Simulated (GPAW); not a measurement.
# MgO2 (Pa-3) in GPAW: convergence with response cutoff (eV)

Aim: find how far response cutoff (eV) must go before the results for MgO2 settle, at PBE. This setting moves, with any that are tied to it; all else stays.

Program: GPAW 26.7.0. These are calculated values, not measurements. Logs are shortened: lines on timing, memory, paths and dates and some standing lists are left out, and cuts for length are marked. The log counts tension as positive stress, the text compression.

### Step 1. Starting point

It takes space group Pa-3 (No. 205, cubic). The conventional cell has a = 4.829 Å, b = 4.829 Å, c = 4.829 Å, α = 90.00°, β = 90.00°, γ = 90.00°. Mg (site symmetry -3) has 6 O at 2.07 Å as nearest neighbours. Around O (site symmetry 3) lie 1 O at 1.50 Å.

The cell is a database's computed one.

### Step 2. With response cutoff (eV) 10

run.py

```python
import numpy as np
from ase.dft.bandgap import bandgap
from ase.io import read, write
from gpaw import GPAW, PW
from gpaw.response.df import DielectricFunction

atoms = read('MgO2.cif')

calc = GPAW(mode=PW(650),
            xc='PBE',
            kpts={'size': (3, 3, 3), 'gamma': True},
            occupations={'name': 'fermi-dirac', 'width': 0.001},
            nbands=71,
            convergence={'density': 1e-06},
            maxiter=150,
            txt='gpaw.txt')
atoms.calc = calc
energy = atoms.get_potential_energy()
calc.write('gs.gpw')
write('result.traj', atoms)
print(f'Energy: {energy:.6f} eV')
print('Fermi level:', round(calc.get_fermi_level(), 4), 'eV')
print(f'Gap: {bandgap(calc)[0]:.4f} eV, direct: {bandgap(calc, direct=True)[0]:.4f} eV')

for size in [(2, 2, 2)]:
    name = 'x'.join(str(n) for n in size)
    dense = calc.fixed_density(kpts={'size': size, 'gamma': True},
                               nbands=194, convergence={'bands': 188},
                               update_fermi_level=True, txt=f'dense-{name}.txt')
    dense.write(f'{name}.gpw', mode='all')
    df = DielectricFunction(f'{name}.gpw', frequencies=np.array([0.0]), hilbert=False, eta=0.001,
                            ecut=10, nbands=188, intraband=False, txt=f'df-{name}.txt')
    for xc in ['RPA']:
        for direction in ['x', 'y', 'z', [0, 1, 1], [1, 0, 1], [1, 1, 0]]:
            e0, e = df.get_macroscopic_dielectric_constant(xc=xc, direction=direction)
            print(f'{name} {xc} {direction}: {e0:.4f} without, {e:.4f} with local fields')
```

MgO2.cif

```cif
data_MgO2
_cell_length_a 4.82861247
_cell_length_b 4.82861247
_cell_length_c 4.82861247
_cell_angle_alpha 90.00000000
_cell_angle_beta 90.00000000
_cell_angle_gamma 90.00000000
_space_group_name_H-M_alt 'Pa-3'
_space_group_name_Hall '-P 2ac 2ab 3'
_space_group_IT_number 205
loop_
_space_group_symop_operation_xyz
'x,y,z'
'-x,-y,-z'
'-x+1/2,-y,z+1/2'
'x+1/2,y,-z+1/2'
'x+1/2,-y+1/2,-z'
'-x+1/2,y+1/2,z'
'-x,y+1/2,-z+1/2'
'x,-y+1/2,z+1/2'
'z,x,y'
'-z,-x,-y'
'z+1/2,-x+1/2,-y'
'-z+1/2,x+1/2,y'
'-z,x+1/2,-y+1/2'
'z,-x+1/2,y+1/2'
'-z+1/2,-x,y+1/2'
'z+1/2,x,-y+1/2'
'y,z,x'
'-y,-z,-x'
'-y,z+1/2,-x+1/2'
'y,-z+1/2,x+1/2'
'-y+1/2,-z,x+1/2'
'y+1/2,z,-x+1/2'
'y+1/2,-z+1/2,-x'
'-y+1/2,z+1/2,x'
loop_
_atom_site_label
_atom_site_type_symbol
_atom_site_symmetry_multiplicity
_atom_site_Wyckoff_symbol
_atom_site_fract_x
_atom_site_fract_y
_atom_site_fract_z
_atom_site_occupancy
Mg1 Mg 4 a 0.0000000000 0.0000000000 0.0000000000 1
O1 O 8 c 0.5894244400 0.9105755600 0.0894244400 1
```

Potentials or basis: GPAW PAW data sets (gpaw-data 1.2.1), pw.

Launch:

```sh
$ OMP_NUM_THREADS=1 python run.py
```

gpaw.txt:

```text
__  _  _
 | _ |_)|_||  |
 |__||  | ||/\| - 26.7.0

Input parameters:
  mode=PW(ecut=650.0),
  convergence={'density': 1e-06},
  kpts=MonkhorstPack(size=(3, 3, 3), gamma=True),
  maxiter=150,
  nbands=71,
  occupations=Occupations(name='fermi-dirac', width=0.001),
  xc=XC(name='PBE')

Diagonalizing LCAO Hamiltonian
Converting LCAO to pw mode
    .-----------.
   /|           |
  / O           |
 *  | O         |
 | MgO    O     |
 |  |  O    O   |
 |  .--Mg--O----.
 | /     Mg  O /
 |/           /
 Mg----------*

Atoms  # Å, Bohr magnetons
|    | symbol |        x |        y |        z |    initial magnetic moments |
|----|--------|----------|----------|----------|-----------------------------|
|  0 |     Mg | 0.000000 | 0.000000 | 0.000000 | ( 0.0000,  0.0000,  0.0000) |
|  1 |     Mg | 2.414306 | 0.000000 | 2.414306 | ( 0.0000,  0.0000,  0.0000) |
|  2 |     Mg | 2.414306 | 2.414306 | 0.000000 | ( 0.0000,  0.0000,  0.0000) |
|  3 |     Mg | 0.000000 | 2.414306 | 2.414306 | ( 0.0000,  0.0000,  0.0000) |
|  4 |      O | 2.846102 | 4.396817 | 0.431796 | ( 0.0000,  0.0000,  0.0000) |
|  5 |      O | 1.982510 | 0.431796 | 4.396817 | ( 0.0000,  0.0000,  0.0000) |
|  6 |      O | 4.396817 | 0.431796 | 2.846102 | ( 0.0000,  0.0000,  0.0000) |
|  7 |      O | 0.431796 | 4.396817 | 1.982510 | ( 0.0000,  0.0000,  0.0000) |
|  8 |      O | 0.431796 | 2.846102 | 4.396817 | ( 0.0000,  0.0000,  0.0000) |
|  9 |      O | 4.396817 | 1.982510 | 0.431796 | ( 0.0000,  0.0000,  0.0000) |
| 10 |      O | 1.982510 | 1.982510 | 1.982510 | ( 0.0000,  0.0000,  0.0000) |
| 11 |      O | 2.846102 | 2.846102 | 2.846102 | ( 0.0000,  0.0000,  0.0000) |

Unit cell  # Å
| periodic |        x |        y |        z |  lengths |    angles |
|----------|----------|----------|----------|----------|-----------|
|      yes | 4.828612 | 0.000000 | 0.000000 | 4.828612 | 90.000000 |
|      yes | 0.000000 | 4.828612 | 0.000000 | 4.828612 | 90.000000 |
|      yes | 0.000000 | 0.000000 | 4.828612 | 4.828612 | 90.000000 |

Number of symmetries: 6
Symmetry operations  # r_c * U_cc + t_c -> r_c
|   | kind |            matrix            |
|---|------|------------------------------|
| 0 |  E   |  1, 0, 0,  0, 1, 0,  0, 0, 1 |
| 1 |  C3  |  0, 1, 0,  0, 0, 1,  1, 0, 0 |
| 2 |  C3  |  0, 0, 1,  1, 0, 0,  0, 1, 0 |
| 3 |  S6  |  0, 0,-1, -1, 0, 0,  0,-1, 0 |
| 4 |  S6  |  0,-1, 0,  0, 0,-1, -1, 0, 0 |
| 5 |  i   | -1, 0, 0,  0,-1, 0,  0, 0,-1 |

BZ-sampling:
  Number of BZ points: 27
  Number of IBZ points: 6

  Monkhorst-Pack size: [3, 3, 3]
  Monkhorst-Pack shift: [0, 0, 0]

K-points  # in reciprocal-cell coordinates
|   |                                coordinates |     weight |
|---|--------------------------------------------|------------|
| 0 | (  0.00000000,   0.00000000,   0.00000000) | 0.03703704 |
| 1 | (  0.33333333,   0.00000000,  -0.33333333) | 0.22222222 |
| 2 | (  0.33333333,   0.00000000,   0.00000000) | 0.22222222 |
| 3 | (  0.33333333,   0.33333333,  -0.33333333) | 0.22222222 |
| 4 | (  0.33333333,   0.33333333,   0.00000000) | 0.22222222 |
| 5 | (  0.33333333,   0.33333333,   0.33333333) | 0.07407407 |

Plane wave coefficients: 4254
Cutoff: 650.0 eV

Spin-components: 1 (collinear spins)
Bands:           71
Projectors:      60
Spin-degeneracy: 2
Datatype:        complex128

Density:
  Valence electrons: 88.0
  Components: 1
  Grid points: [30 30 30]
  Charge: 0.0  # |e|

Potential:
  Grid points: [30 30 30]

species:
  Mg:
    name:    Magnesium
    Z:       12.0
    valence: 10
    core:    2
    charge:  0.0  # [|e|]
    compensation charges:
      type: gauss
      rc: 0.33  # [Å]
      lmax: 2
    cutoffs:
      filter: 1.86  # [Å]
      core: 0.54  # [Å]
    projectors
    | kind |    occ | energy [eV] | rcut [Å] |
    |------|--------|-------------|----------|
    |   2s |  2.000 |     -79.840 |    1.090 |
    |   3s |  2.000 |      -4.705 |    1.090 |
    |   2p |  6.000 |     -46.613 |    1.085 |
    |   3p |  0.000 |      -1.330 |    1.085 |
    |    d |        |       0.000 |    1.037 |

    Using partial waves for Mg as LCAO basis

  O:
    name:    Oxygen
    Z:       8.0
    valence: 6
    core:    2
    charge:  0.0  # [|e|]
    compensation charges:
      type: gauss
      rc: 0.21  # [Å]
      lmax: 2
    cutoffs:
      filter: 1.17  # [Å]
      core: 0.83  # [Å]
    projectors
    | kind |    occ | energy [eV] | rcut [Å] |
    |------|--------|-------------|----------|
    |   2s |  2.000 |     -23.961 |    0.688 |
    |   2p |  4.000 |      -9.029 |    0.598 |
    |    s |        |       3.251 |    0.688 |
    |    p |        |      18.182 |    0.598 |
    |    d |        |       0.000 |    0.619 |

    Using partial waves for O as LCAO basis

Reference energy: -38125.397964  # eV

eigensolver:
  PPCG
  Converge bands: occupied
  niter=2

density mixing:
  MSR1-Mixer
  Pratt-step length: 0.05
  Maximum mixing coefficient: 0.75
  Old densities: 10
  SVD Regularization: 0.005
  Good broyden scale: 1.0
  Trust region scale: 1.0
  Backstep threshold: 4.0
  History deletion threshold: 6.0
  Fourier metric: weight=20.0, sigma=0.015

occupation numbers:
  Fermi-Dirac:
    width: 0.0010  # eV

poisson solver:
  ecut: 5200.0  # eV

xc functional:
  name: PBE with 2 nearest neighbor stencil

convergence criteria:
- Maximum integral of absolute [dens]ity change: 1e-06 electrons / valence electron
- Maximum [total energy] change in last 3 cyles: 0.0005 eV / valence electron
- Maximum integral of absolute [eigenst]ate change: 4e-08 eV^2 / valence electron
maximum number of iterations: 150

SCF iterations
|iter     | |      energy | eigst |  dens |
|---------|-|-------------|-------|-------|
|iter:   1| |  -72.393351 | +0.51 |       |
|iter:   2| |  -71.621515 | -1.05 | -0.98 |
|iter:   3| |  -68.106968 | -0.55 | -1.02 |
|iter:   4| |  -68.045761 | -1.97 | -1.59 |
|iter:   5| |  -68.050635 | -2.88 | -2.18 |
|iter:   6| |  -68.051609c| -4.59 | -2.83 |
|iter:   7| |  -68.051668c| -5.61 | -3.44 |
|iter:   8| |  -68.051668c| -6.34 | -4.22 |
|iter:   9| |  -68.051668c| -7.85c| -4.68 |
|iter:  10| |  -68.051668c| -7.85c| -5.08 |
|iter:  11| |  -68.051668c| -8.39c| -6.13c|

Converged in 11 steps
Energy contributions relative to reference atoms: (reference = -38125.397964)

Energy contributions:
  Kinetic:          76.639191
  Coulomb:         -67.612635
  Zero:              1.366089
  External:          0.000000
  Xc:              -78.444314
  Entropy:          -0.000000
  Spinorbit:         0.000000
  ----------------------------
  Free energy:     -68.051668
  Extrapolated:    -68.051668

dipole moment: (-13.847833, -13.847833, -13.847833)  # |e|*Ang

Fermi level: 5.262
Eigenvalues  # (at kpt = [0.000, 0.000, 0.000])
| band index |      eig [eV] | occ [0-2] |
|------------|---------------|-----------|
|          0 |       -68.326 |     2.000 |
|        ... |               |           |
|         36 |         2.534 |     2.000 |
|         37 |         2.534 |     2.000 |
|         38 |         2.534 |     2.000 |
|         39 |         3.984 |     2.000 |
|         40 |         3.984 |     2.000 |
|         41 |         3.984 |     2.000 |
[... 8 lines left out ...]
|         50 |        15.494 |     0.000 |
|         51 |        15.494 |     0.000 |
|        ... |               |           |
|         70 |        25.186 |     0.000 |

Gap: 4.038 eV
Transition (v -> c):
  (s=0, k=0, n=43, [0.00, 0.00, 0.00]) -> (s=0, k=1, n=44, [0.33, 0.00, -0.33])
Direct/indirect transitions are different
Direct gap: 4.121 eV
Transition at: (s=0, k=2, n=43, [0.33, 0.00, 0.00])
# Writing to gs.gpw (mode='')
```

Run time: 4.6 min. Hardware: 1 thread of Arm Neoverse V2, shared host; peak memory 0.58 GiB.

What came out:

- Free energy: -68.0517 eV
- Band gap on the k mesh: 4.04 eV, indirect (least direct gap 4.12 eV)
- Electronic dielectric tensor (diagonal): 3.17

### Step 3. With response cutoff (eV) 20

Edit run.py of step 2 so:

```diff
@@ -31,3 +31,3 @@
     df = DielectricFunction(f'{name}.gpw', frequencies=np.array([0.0]), hilbert=False, eta=0.001,
-                            ecut=10, nbands=188, intraband=False, txt=f'df-{name}.txt')
+                            ecut=20, nbands=188, intraband=False, txt=f'df-{name}.txt')
     for xc in ['RPA']:
```

MgO2.cif is that of step 2.

Potentials or basis: GPAW PAW data sets (gpaw-data 1.2.1), pw.

Launch:

```sh
$ OMP_NUM_THREADS=1 python run.py
```

Wall time 4.9 min (1 thread of Arm Neoverse V2, shared host); peak memory 0.59 GiB.

What came out:

```
Free energy                             : -68.0517 eV
Band gap on the k mesh                  : 4.04 eV, indirect (least direct gap 4.12 eV)
Electronic dielectric tensor (diagonal) : 3.01
```

### Step 4. With response cutoff (eV) 30

Edit run.py of step 3 so:

```diff
@@ -31,3 +31,3 @@
     df = DielectricFunction(f'{name}.gpw', frequencies=np.array([0.0]), hilbert=False, eta=0.001,
-                            ecut=20, nbands=188, intraband=False, txt=f'df-{name}.txt')
+                            ecut=30, nbands=188, intraband=False, txt=f'df-{name}.txt')
     for xc in ['RPA']:
```

MgO2.cif is that of step 3.

Launch:

```sh
$ OMP_NUM_THREADS=1 python run.py
```

Run time: 4.9 min. Hardware: 1 thread of Arm Neoverse V2, shared host; peak memory 0.58 GiB.

What came out:

| Property | Result |
| --- | --- |
| Free energy | -68.0517 eV |
| Band gap on the k mesh | 4.04 eV, indirect (least direct gap 4.12 eV) |
| Electronic dielectric tensor (diagonal) | 2.98 |

### Step 5. With response cutoff (eV) 50

Edit run.py of step 4 so:

```diff
@@ -31,3 +31,3 @@
     df = DielectricFunction(f'{name}.gpw', frequencies=np.array([0.0]), hilbert=False, eta=0.001,
-                            ecut=30, nbands=188, intraband=False, txt=f'df-{name}.txt')
+                            ecut=50, nbands=188, intraband=False, txt=f'df-{name}.txt')
     for xc in ['RPA']:
```

MgO2.cif is that of step 4.

Launch:

```sh
$ OMP_NUM_THREADS=1 python run.py
```

Run time: 4.8 min. Hardware: 1 thread of Arm Neoverse V2, shared host; peak memory 0.59 GiB.

Results:

```
Free energy                             : -68.0517 eV
Band gap on the k mesh                  : 4.04 eV, indirect (least direct gap 4.12 eV)
Electronic dielectric tensor (diagonal) : 2.93
```

### Step 6. With response cutoff (eV) 80

Edit run.py of step 5 so:

```diff
@@ -31,3 +31,3 @@
     df = DielectricFunction(f'{name}.gpw', frequencies=np.array([0.0]), hilbert=False, eta=0.001,
-                            ecut=50, nbands=188, intraband=False, txt=f'df-{name}.txt')
+                            ecut=80, nbands=188, intraband=False, txt=f'df-{name}.txt')
     for xc in ['RPA']:
```

MgO2.cif is that of step 5.

Potentials or basis: GPAW PAW data sets (gpaw-data 1.2.1), pw.

Launch:

```sh
$ OMP_NUM_THREADS=1 python run.py
```

Wall time 4.3 min (1 thread of Arm Neoverse V2, shared host); peak memory 0.61 GiB.

Results:

```yaml
Free_energy: -68.0517 eV
Band_gap_on_the_k_mesh: 4.04 eV, indirect (least direct gap 4.12 eV)
Electronic_dielectric_tensor_diagonal: 2.91
```

### Step 7. With response cutoff (eV) 120

Edit run.py of step 6 so:

```diff
@@ -31,3 +31,3 @@
     df = DielectricFunction(f'{name}.gpw', frequencies=np.array([0.0]), hilbert=False, eta=0.001,
-                            ecut=80, nbands=188, intraband=False, txt=f'df-{name}.txt')
+                            ecut=120, nbands=188, intraband=False, txt=f'df-{name}.txt')
     for xc in ['RPA']:
```

MgO2.cif is that of step 6.

Launch:

```sh
$ OMP_NUM_THREADS=1 python run.py
```

Run time: 4.4 min. Hardware: 1 thread of Arm Neoverse V2, shared host; peak memory 0.66 GiB.

Results:

```
Free energy                             : -68.0517 eV
Band gap on the k mesh                  : 4.04 eV, indirect (least direct gap 4.12 eV)
Electronic dielectric tensor (diagonal) : 2.89
```

### Step 8. With response cutoff (eV) 160

Edit run.py of step 7 so:

```diff
@@ -31,3 +31,3 @@
     df = DielectricFunction(f'{name}.gpw', frequencies=np.array([0.0]), hilbert=False, eta=0.001,
-                            ecut=120, nbands=188, intraband=False, txt=f'df-{name}.txt')
+                            ecut=160, nbands=188, intraband=False, txt=f'df-{name}.txt')
     for xc in ['RPA']:
```

MgO2.cif is that of step 7.

Launch:

```sh
$ OMP_NUM_THREADS=1 python run.py
```

It took 4.4 min on 1 thread of Arm Neoverse V2, shared host; peak memory 0.7 GiB.

What came out:

| Item | Value |
| --- | --- |
| Free energy | -68.0517 eV |
| Band gap on the k mesh | 4.04 eV, indirect (least direct gap 4.12 eV) |
| Electronic dielectric tensor (diagonal) | 2.88 |

### Step 9. Summary

```tsv
response cutoff (eV)	dielectric constant	SCF cycles	CPU time (s)	peak memory (GiB)
10	3.169	11	280	0.58
20	3.007	11	290	0.59
30	2.978	11	300	0.58
50	2.931	11	290	0.59
80	2.914	11	260	0.61
120	2.886	11	260	0.66
160	2.875	11	260	0.7
```

Against the tightest run, the dielectric constant stays within 0.05 from 80 on. The tightest run that finished is the yardstick and may itself not be fully converged.

Caveats: all runs use coarse meshes; the long-wavelength limit can be off by a per cent or two.
